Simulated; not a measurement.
# Cd2SeS: equation of state with PBEsol

The system is Cd2SeS.

```xyz
4
Lattice="4.2977 0.0000 0.0000 -2.1488 3.7219 0.0000 0.0000 0.0000 7.0079" Properties=species:S:1:pos:R:3 pbc="T T T"
Cd    0.0000    2.4813    0.0676
Cd    0.0000    0.0000    3.4354
Se    0.0000    2.4813    4.3851
S     0.0000    0.0000    0.8576
```

The cell comes from a database or a generator and needn't be the stable form of this composition.

```json
{"Program": "unnamed code", "Task": "equation of state", "Functional": "PBEsol", "Potentials or basis": "all-electron LAPW, scalar-relativistic", "Basis error allowed": "0.002 eV/atom", "k mesh": "7 × 7 × 4", "Occupations": "fermi-dirac, width 0.05 eV", "Spin": "no spin polarisation"}
```

```
Equilibrium volume                        : 26.39 Å³/atom (rough: see the caveat)
Bulk modulus at fixed shape and positions : 56 GPa (rough)
```

Energy against volume, from the lowest point:
| volume (Å³/atom) | energy (meV/atom) |
| --- | --- |
| 26.342 | 0.00 |
| 26.902 | 1.65 |
| 27.463 | 7.06 |
| 28.023 | 15.77 |
| 28.584 | 27.47 |
| 29.144 | 41.77 |
| 29.705 | 58.39 |

All runs of the series together: 3.6 min on 2 threads of Arm Neoverse V2, on a shared host.

Caveat: the minimum lies near or beyond the end of the volumes run; the cell was scaled at fixed shape and fractional positions, which overstates the stiffness of a crystal with free parameters, most of all of layers and chains.
